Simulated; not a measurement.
AgO: what symmetry allows forces and stress to be

```xyz
2
Lattice="0.0000 2.4080 2.4080 2.4080 0.0000 2.4080 2.4080 2.4080 0.0000" Properties=species:S:1:pos:R:3 pbc="T T T"
Ag    0.0000    0.0000    0.0450
O     3.6120    3.6120    3.6120
```

Computed with DFT PBE, scalar-relativistic, plane waves, PAW.

Cutoff 420 eV; k points 14×14×14 on the computed 2-atom cell (Γ-centred); Gaussian smearing, width 0.10 eV; no spin polarisation.

This distorted cell has space group Imm2, with 4 operations.

**Question.** Without a calculation: in which directions can each atom feel a force?

**Answer.** A force must be left unchanged by every operation that keeps its atom in place, so it lies in the space that those operations leave fixed. Atoms that the group maps onto each other feel forces of one size.
```tsv
atom	site symmetry	operations at the site	equivalent to atom	allowed force (Cartesian)
Ag1	mm2	4	1	along (0.00, 0.00, 1.00)
O2	mm2	4	2	along (0.00, 0.00, 1.00)
```

That leaves 2 independent force components of 6, tied by 1 condition that the forces sum to zero, so 1 remains. A relaxation in this cell that keeps the symmetry moves the atoms in these directions alone.

**Question.** And the stress tensor?

**Answer.** It must be invariant under the point group, which leaves 3 independent components: yz, xz vanish; xx = yy.

**Question.** Do the computed values obey this?

**Answer.** Yes. Forces (eV/Å):
```
Ag1  0.000  0.000 -0.200
O2   0.000  0.000  0.200
```

Stress (GPa, compression positive, xx yy zz yz xz xy): 18.09 18.09 17.98 0.00 0.00 -2.38. The program imposes the same operations on density, forces and stress, so this confirms the analysis and is no independent test of the calculation.

Spin polarisation was left out, and a magnetic state may lie lower.

The PBE single point behind this (2 atoms in its input) took 18 s on one thread (processor not recorded). The program was a development build.
